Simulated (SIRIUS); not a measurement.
# MoPt (P-6m2) in SIRIUS: reference runs

Reference runs on MoPt: the cell as given and a disturbed copy.

Program: SIRIUS 7.12.0. These are calculated values, not measurements. Logs are shortened: lines on timing, memory, paths and dates and some standing lists are left out, and cuts for length are marked. The log counts tension as positive stress, the text compression.

## Step 1: The crystal as given

It takes space group P-6m2 (No. 187, hexagonal). The conventional cell has a = 2.821 Å, b = 2.821 Å, c = 4.527 Å, α = 90.00°, β = 90.00°, γ = 120.00°. Pt (site symmetry -6m2) is surrounded by 6 Mo at 2.79 Å and 6 Pt at 2.82 Å. Mo (site symmetry -6m2) has 6 Pt at 2.79 Å and 6 Mo at 2.82 Å as nearest neighbours.

The cell comes from a database or a generator and needn't be the stable form of this composition.

## Step 2: Single point, PBEsol

Contents of sirius.json:

```json
{
  "control": {
    "processing_unit": "cpu",
    "std_evp_solver_name": "lapack",
    "gen_evp_solver_name": "lapack",
    "verbosity": 2,
    "print_forces": true,
    "ortho_rf": true,
    "use_second_variation": true,
    "rmt_max": 3.0,
    "num_bands_to_print": 24,
    "save_wf": true
  },
  "parameters": {
    "electronic_structure_method": "full_potential_lapwlo",
    "xc_functionals": ["XC_GGA_X_PBE_SOL", "XC_GGA_C_PBE_SOL"],
    "core_relativity": "dirac",
    "valence_relativity": "iora",
    "num_fv_states": 34,
    "smearing": "fermi_dirac",
    "smearing_width": 0.0018374661,
    "pw_cutoff": 20,
    "gk_cutoff": 3.58,
    "lmax_apw": 11,
    "lmax_rho": 8,
    "lmax_pot": 8,
    "num_mag_dims": 0,
    "auto_rmt": 0,
    "ngridk": [11, 11, 6],
    "shiftk": [0, 0, 0],
    "num_dft_iter": 80,
    "energy_tol": 1e-07,
    "density_tol": 1e-05,
    "use_symmetry": true
  },
  "settings": {"tol_ne": 1e-10},
  "iterative_solver": {"type": "exact"},
  "mixer": {"type": "anderson", "beta": 0.5, "max_history": 8},
  "unit_cell": {
    "lattice_vectors": [[5.3318145023, 0.0, 0.0], [-2.6659072512, 4.6174868072, 0.0], [0.0, 0.0, 8.5549564621]],
    "atom_types": ["Mo", "Pt"],
    "atom_files": {"Mo": "Mo.json", "Pt": "Pt.json"},
    "atoms": {"Mo": [[0.6666666667, 0.3333333333, 0.0]], "Pt": [[0.3333333333, 0.6666666667, 0.5]]}
  }
}
```

Contents of Mo.json:

```json
{
  "name": "molybdenum",
  "symbol": "Mo",
  "number": 42,
  "mass": 95.96,
  "rmin": 1e-06,
  "rmt": 2.47,
  "nrmt": 800,
  "rinf": 17.03,
  "core": "1s2s2p3s3p3d",
  "valence": [
    {"basis": [{"enu": 0.23, "dme": 0, "n": 0, "auto": 0}, {"enu": 0.23, "dme": 1, "n": 0, "auto": 0}]},
    {"l": 0, "n": 1, "basis": [{"enu": 0.33, "dme": 0, "n": 0, "auto": 0}]},
    {"l": 1, "n": 2, "basis": [{"enu": 0.33, "dme": 0, "n": 0, "auto": 0}]},
    {"l": 2, "n": 3, "basis": [{"enu": 0.33, "dme": 0, "n": 0, "auto": 0}]},
    {"l": 3, "n": 4, "basis": [{"enu": 0.33, "dme": 0, "n": 0, "auto": 0}]}
  ],
  "lo": [
    {"l": 0, "basis": [{"enu": 0.33, "dme": 0, "n": 0, "auto": 0}, {"enu": 0.33, "dme": 1, "n": 0, "auto": 0}]},
    {
      "l": 0,
      "basis": [{"enu": -1.8859, "dme": 0, "n": 4, "auto": 1}, {"enu": -1.8859, "dme": 1, "n": 4, "auto": 1}]
    },
    {
      "l": 0,
      "basis": [{"enu": -1.8859, "dme": 1, "n": 4, "auto": 1}, {"enu": 0.33, "dme": 0, "n": 0, "auto": 0}]
    },
    {"l": 0, "basis": [{"enu": 0.33, "dme": 0, "n": 0, "auto": 0}, {"enu": 2.9526, "dme": 0, "n": 0, "auto": 0}]},
    {"l": 1, "basis": [{"enu": 0.33, "dme": 0, "n": 0, "auto": 0}, {"enu": 0.33, "dme": 1, "n": 0, "auto": 0}]},
    {
      "l": 1,
      "basis": [{"enu": -0.9413, "dme": 0, "n": 4, "auto": 1}, {"enu": -0.9413, "dme": 1, "n": 4, "auto": 1}]
    },
    {
      "l": 1,
      "basis": [{"enu": -0.9413, "dme": 1, "n": 4, "auto": 1}, {"enu": 0.33, "dme": 0, "n": 0, "auto": 0}]
    },
    {"l": 1, "basis": [{"enu": 0.33, "dme": 0, "n": 0, "auto": 0}, {"enu": 3.3459, "dme": 0, "n": 0, "auto": 0}]},
    {"l": 2, "basis": [{"enu": 0.33, "dme": 0, "n": 0, "auto": 0}, {"enu": 0.33, "dme": 1, "n": 0, "auto": 0}]},
    {"l": 2, "basis": [{"enu": 0.33, "dme": 1, "n": 0, "auto": 0}, {"enu": 0.33, "dme": 2, "n": 0, "auto": 0}]},
    {"l": 2, "basis": [{"enu": 0.33, "dme": 0, "n": 0, "auto": 0}, {"enu": 2.887, "dme": 0, "n": 0, "auto": 0}]},
    {"l": 3, "basis": [{"enu": 0.33, "dme": 0, "n": 0, "auto": 0}, {"enu": 0.33, "dme": 1, "n": 0, "auto": 0}]},
    {"l": 3, "basis": [{"enu": 0.33, "dme": 0, "n": 0, "auto": 0}, {"enu": 3.182, "dme": 0, "n": 0, "auto": 0}]}
  ],
  "free_atom": [... radial grid and density of the free atom, the start of the SCF ...]
}
```

Contents of Pt.json:

```json
{
  "name": "platinum",
  "symbol": "Pt",
  "number": 78,
  "mass": 195.084,
  "rmin": 1e-06,
  "rmt": 2.57,
  "nrmt": 800,
  "rinf": 13.69,
  "core": "1s2s2p3s3p3d4s4p4d",
  "valence": [
    {"basis": [{"enu": 0.23, "dme": 0, "n": 0, "auto": 0}, {"enu": 0.23, "dme": 1, "n": 0, "auto": 0}]},
    {"l": 0, "n": 1, "basis": [{"enu": 0.33, "dme": 0, "n": 0, "auto": 0}]},
    {"l": 1, "n": 2, "basis": [{"enu": 0.33, "dme": 0, "n": 0, "auto": 0}]},
    {"l": 2, "n": 3, "basis": [{"enu": 0.33, "dme": 0, "n": 0, "auto": 0}]},
    {"l": 3, "n": 4, "basis": [{"enu": 0.33, "dme": 0, "n": 0, "auto": 0}]},
    {"l": 4, "n": 5, "basis": [{"enu": 0.33, "dme": 0, "n": 0, "auto": 0}]}
  ],
  "lo": [
    {"l": 0, "basis": [{"enu": 0.33, "dme": 0, "n": 0, "auto": 0}, {"enu": 0.33, "dme": 1, "n": 0, "auto": 0}]},
    {
      "l": 0,
      "basis": [{"enu": -3.1887, "dme": 0, "n": 5, "auto": 1}, {"enu": -3.1887, "dme": 1, "n": 5, "auto": 1}]
    },
    {
      "l": 0,
      "basis": [{"enu": -3.1887, "dme": 1, "n": 5, "auto": 1}, {"enu": 0.33, "dme": 0, "n": 0, "auto": 0}]
    },
    {"l": 0, "basis": [{"enu": 0.33, "dme": 0, "n": 0, "auto": 0}, {"enu": 2.7524, "dme": 0, "n": 0, "auto": 0}]},
    {"l": 1, "basis": [{"enu": 0.33, "dme": 0, "n": 0, "auto": 0}, {"enu": 0.33, "dme": 1, "n": 0, "auto": 0}]},
    {
      "l": 1,
      "basis": [{"enu": -1.5142, "dme": 0, "n": 5, "auto": 1}, {"enu": -1.5142, "dme": 1, "n": 5, "auto": 1}]
    },
    {
      "l": 1,
      "basis": [{"enu": -1.5142, "dme": 1, "n": 5, "auto": 1}, {"enu": 0.33, "dme": 0, "n": 0, "auto": 0}]
    },
    {"l": 1, "basis": [{"enu": 0.33, "dme": 0, "n": 0, "auto": 0}, {"enu": 3.1158, "dme": 0, "n": 0, "auto": 0}]},
    {"l": 2, "basis": [{"enu": 0.33, "dme": 0, "n": 0, "auto": 0}, {"enu": 0.33, "dme": 1, "n": 0, "auto": 0}]},
    {"l": 2, "basis": [{"enu": 0.33, "dme": 1, "n": 0, "auto": 0}, {"enu": 0.33, "dme": 2, "n": 0, "auto": 0}]},
    {"l": 2, "basis": [{"enu": 0.33, "dme": 0, "n": 0, "auto": 0}, {"enu": 2.6919, "dme": 0, "n": 0, "auto": 0}]},
    {"l": 3, "basis": [{"enu": 0.33, "dme": 0, "n": 0, "auto": 0}, {"enu": 0.33, "dme": 1, "n": 0, "auto": 0}]},
    {
      "l": 3,
      "basis": [{"enu": -2.0556, "dme": 0, "n": 4, "auto": 1}, {"enu": -2.0556, "dme": 1, "n": 4, "auto": 1}]
    },
    {
      "l": 3,
      "basis": [{"enu": -2.0556, "dme": 1, "n": 4, "auto": 1}, {"enu": 0.33, "dme": 0, "n": 0, "auto": 0}]
    },
    {"l": 3, "basis": [{"enu": 0.33, "dme": 0, "n": 0, "auto": 0}, {"enu": 3.8425, "dme": 0, "n": 0, "auto": 0}]},
    {"l": 4, "basis": [{"enu": 0.33, "dme": 0, "n": 0, "auto": 0}, {"enu": 0.33, "dme": 1, "n": 0, "auto": 0}]},
    {"l": 4, "basis": [{"enu": 0.33, "dme": 0, "n": 0, "auto": 0}, {"enu": 3.2369, "dme": 0, "n": 0, "auto": 0}]}
  ],
  "free_atom": [... radial grid and density of the free atom, the start of the SCF ...]
}
```

Contents of sirius_start.json:

```json
{
  "control": {
    "processing_unit": "cpu",
    "std_evp_solver_name": "lapack",
    "gen_evp_solver_name": "lapack",
    "verbosity": 1,
    "print_forces": false,
    "ortho_rf": true,
    "use_second_variation": true,
    "rmt_max": 3.0,
    "num_bands_to_print": 24,
    "save_wf": false
  },
  "parameters": {
    "electronic_structure_method": "full_potential_lapwlo",
    "xc_functionals": ["XC_LDA_X", "XC_LDA_C_PW"],
    "core_relativity": "dirac",
    "valence_relativity": "iora",
    "num_fv_states": 34,
    "smearing": "fermi_dirac",
    "smearing_width": 0.0055123983,
    "pw_cutoff": 20,
    "gk_cutoff": 2.86,
    "lmax_apw": 11,
    "lmax_rho": 8,
    "lmax_pot": 8,
    "num_mag_dims": 0,
    "auto_rmt": 0,
    "ngridk": [4, 4, 2],
    "shiftk": [0, 0, 0],
    "num_dft_iter": 30,
    "energy_tol": 0.01,
    "density_tol": 0.05,
    "use_symmetry": true
  },
  "settings": {"tol_ne": 1e-10},
  "iterative_solver": {"type": "exact"},
  "mixer": {"type": "anderson", "beta": 0.5, "max_history": 8},
  "unit_cell": {
    "lattice_vectors": [[5.3318145023, 0.0, 0.0], [-2.6659072512, 4.6174868072, 0.0], [0.0, 0.0, 8.5549564621]],
    "atom_types": ["Mo", "Pt"],
    "atom_files": {"Mo": "Mo.json", "Pt": "Pt.json"},
    "atoms": {"Mo": [[0.6666666667, 0.3333333333, 0.0]], "Pt": [[0.3333333333, 0.6666666667, 0.5]]}
  }
}
```

Potentials or basis: all-electron FP-LAPW, apw+lo standard.

Run with:

```console
> OMP_NUM_THREADS=1 sirius.scf --input=sirius_start.json --output=start.json
> OMP_NUM_THREADS=1 sirius.scf --input=sirius.json --output=output.json --task=1
```

Log:

```text
[info] SIRIUS version : 7.12.0
[info] number of MPI ranks           : 1
[info] MPI grid                      : 1 1
[info] maximum number of OMP threads : 1
[fft] FFT context for density and potential
[fft] =====================================
[fft]   plane wave cutoff                     : 20
[fft]   grid size                             : 36 36 60   total : 77760
[fft]   grid limits                           : -17 18   -17 18   -29 30
[fft]   number of G-vectors within the cutoff : 28339
[fft]   number of G-shells                    : 1479
[fft] FFT context for coarse grid
[fft] =====================================
[fft]   plane wave cutoff                     : 7.16
[fft]   grid size                             : 15 15 24   total : 5400
[fft]   grid limits                           : -7 7   -7 7   -11 12
[fft]   number of G-vectors within the cutoff : 1315
[fft]   number of G-shells                    : 98
[unit cell] lattice vectors
[unit cell]   a1 :       5.3318145023      0.0000000000      0.0000000000
[unit cell]   a2 :      -2.6659072512      4.6174868072      0.0000000000
[unit cell]   a3 :       0.0000000000      0.0000000000      8.5549564621
[unit cell] reciprocal lattice vectors
[unit cell]   b1 :       1.1784328402      0.6803685175     -0.0000000000
[unit cell]   b2 :       0.0000000000      1.3607370350      0.0000000000
[unit cell]   b3 :       0.0000000000     -0.0000000000      0.7344497117
[unit cell] unit cell volume :       210.61946173 [a.u.^3]
[unit cell] 1/sqrt(omega)    :         0.06890500
[unit cell] MT volume        :       134.22482258 (63.73%)
[unit cell] IT volume        :        76.39463915 (36.27%)
[unit cell] number of atom types : 2
[unit cell] type id : 0 symbol : Mo mt_radius :   2.470000 num_atoms : 1
[unit cell] type id : 1 symbol : Pt mt_radius :   2.570000 num_atoms : 1
[unit cell] total number of atoms : 2
[unit cell] number of symmetry classes : 2
[unit cell] atom id  type id  class id             position                      vector_field
[unit cell] ------------------------------------------------------------------------------------------
[unit cell]      0        0        0      0.66667   0.33333   0.00000      0.00000   0.00000   0.00000
[unit cell]      1        1        1      0.33333   0.66667   0.50000      0.00000   0.00000   0.00000
[unit cell] atom id         position (Cartesian, a.u.)
[... 441 lines left out ...]
[generate_core_charge_density]   n,l,k : 2 1 1  energy :         -94.04351529
[generate_core_charge_density]   n,l,k : 2 1 2  energy :         -90.13112926
[generate_core_charge_density]   n,l,k : 3 0 1  energy :         -16.96748885
[generate_core_charge_density]   n,l,k : 3 1 1  energy :         -13.84450146
[generate_core_charge_density]   n,l,k : 3 1 2  energy :         -13.19985753
[generate_core_charge_density]   n,l,k : 3 2 2  energy :          -7.67505529
[generate_core_charge_density]   n,l,k : 3 2 3  energy :          -7.55291430
[generate_core_charge_density] atom class : 1
[generate_core_charge_density]   n,l,k : 1 0 1  energy :       -2876.53307525
[... 44 lines left out ...]
[find] valence_eval_sum               :     -47.77228187
[find] core_eval_sum                  :  -13680.21159860
[find] kinetic energy                 :   25295.11717856
[find] enuc                           :  -28110.63690858
[find] <rho|V^{XC}>                   :    -623.69566412
[find] <rho|E^{XC}>                   :    -473.80400277
[find] <mag|B^{XC}>                   :       0.00000000
[find] <rho|V^{H}>                    :  -38399.40539491
[find] smearing (-TS)                 :      -0.00040384
[find] SCF correction                 :      -0.00004280
[find] Total energy                   :  -22489.02647305 (Ha),  -44978.05294610 (Ry)
[find] Free energy (E-TS)             :  -22489.02687688 (Ha),  -44978.05375377 (Ry)
[find] band gap (eV)                  :       0.00000000
[find] Efermi                         :       0.44177101
[find] iteration : 11, RMS (target) : 5.8281e-06 (1.0000e-05) , energy difference (target) : 5.2023e-10 (1.0000e-07)
[find] converged after 12 SCF iterations!
[find] Charges and magnetic moments
[find] --------------------------------------------------------------------------------
[find] atom      charge    core leakage
[find] --------------------------------------------------------------------------------
[find]    0   40.120084    8.662050e-07
[find]    1   76.842426    3.708702e-08
[find] total core leakage    : 9.03292040e-07
[find] interstitial charge   : 3.037484
[find] total charge          : 119.999994
[find] Energy
[find] --------------------------------------------------------------------------------
[find] valence_eval_sum               :     -47.77228187
[find] core_eval_sum                  :  -13680.21159860
[find] kinetic energy                 :   25295.11717856
[find] enuc                           :  -28110.63690858
[find] <rho|V^{XC}>                   :    -623.69566412
[find] <rho|E^{XC}>                   :    -473.80400277
[find] <mag|B^{XC}>                   :       0.00000000
[find] <rho|V^{H}>                    :  -38399.40539491
[find] smearing (-TS)                 :      -0.00040384
[find] SCF correction                 :      -0.00004280
[find] Total energy                   :  -22489.02647305 (Ha),  -44978.05294610 (Ry)
[find] Free energy (E-TS)             :  -22489.02687688 (Ha),  -44978.05375377 (Ry)
[find] band gap (eV)                  :       0.00000000
[find] Efermi                         :       0.44177101
[ground_state]
[ground_state] ==== total Forces in Ha/bohr =====
[ground_state] atom:    0, force:      -0.0000000     -0.0000000      0.0000000
[ground_state] atom:    1, force:      -0.0000000      0.0000000      0.0000000
[ground_state] ==== contribution from density =====
[ground_state] atom:    0, force:       0.0000000      0.0000000      0.0000000
[ground_state] atom:    1, force:       0.0000000      0.0000000      0.0000000
[ground_state] ==== contribution from Hartree potential =====
[ground_state] atom:    0, force:       0.0000000      0.0000000      0.0000000
[ground_state] atom:    1, force:      -0.0000000      0.0000000      0.0000000
[ground_state] ==== contribution from IBS =====
[ground_state] atom:    0, force:      -0.0000000     -0.0000000      0.0000000
[ground_state] atom:    1, force:       0.0000000      0.0000000      0.0000000
```

Wall time 2.5 min (1 thread of Intel Xeon Platinum 8259CL at 2.50GHz (Skylake/Cascade Lake), shared host); peak memory 0.54 GiB.

What came out:

```
Free energy                                       : -611957.5966 eV
Band gap on the k mesh                            : none (metal or under the smearing width)
All electrons inside the program's atomic spheres : Pt 76.84; Mo 40.12 (radii Mo 2.47, Pt 2.57 bohr)
```

(Continued in part 2 of 2.)
